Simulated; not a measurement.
A relaxed cell of NbC is given with its symmetry left out. It was relaxed at this level from a cell as deposited in COD.

Theory: DFT PBE, scalar-relativistic, plane waves, PAW. Cutoff 420 eV, Γ-centred mesh, Gaussian smearing, no spin polarisation.

```xyz
2
Lattice="0.0000 2.2425 2.2425 2.2425 0.0000 2.2425 2.2425 2.2425 0.0000" Properties=species:S:1:pos:R:3 pbc="T T T"
Nb    0.0000    0.0000    0.0000
C     2.2425    2.2425    2.2425
```

The zero of energy is the elements' standard structures at the same level; no fitted shifts are applied.

(1) What space group does it have?

(2) What is its formation energy per atom?

(3) Is it a metal?

## Answers

(1) Fm-3m (No. 225), the rock salt type. Conventional cell: a = 4.485 Å. Around Nb lie 6 C at 2.24 Å; around C lie 6 Nb at 2.24 Å.

(2) −0.54 eV/atom. It lies below the elements, which doesn't yet make it stable against other compounds or structures.

(3) Yes, bands cross the Fermi level on the 22×22×22 mesh.

The last run used a 22×22×22 mesh for its 2-atom cell and Gaussian smearing of 0.10 eV. The reference form of C is held partly by dispersion forces, which this level lacks. A later test with randomly moved atoms came back to the same energy, though modes that don't fit the test's cell weren't probed.

Wall time of the runs with 2 atoms in the input, where recorded: PBE single point (2 runs), 1.1 to 3.3 s each; PBE cell relaxation (2 runs), 4.9 to 38 s each. They ran on one thread of Intel Xeon at 2.7 GHz. This isn't a like-for-like benchmark. The hosts were shared with other jobs. The program was a development build.
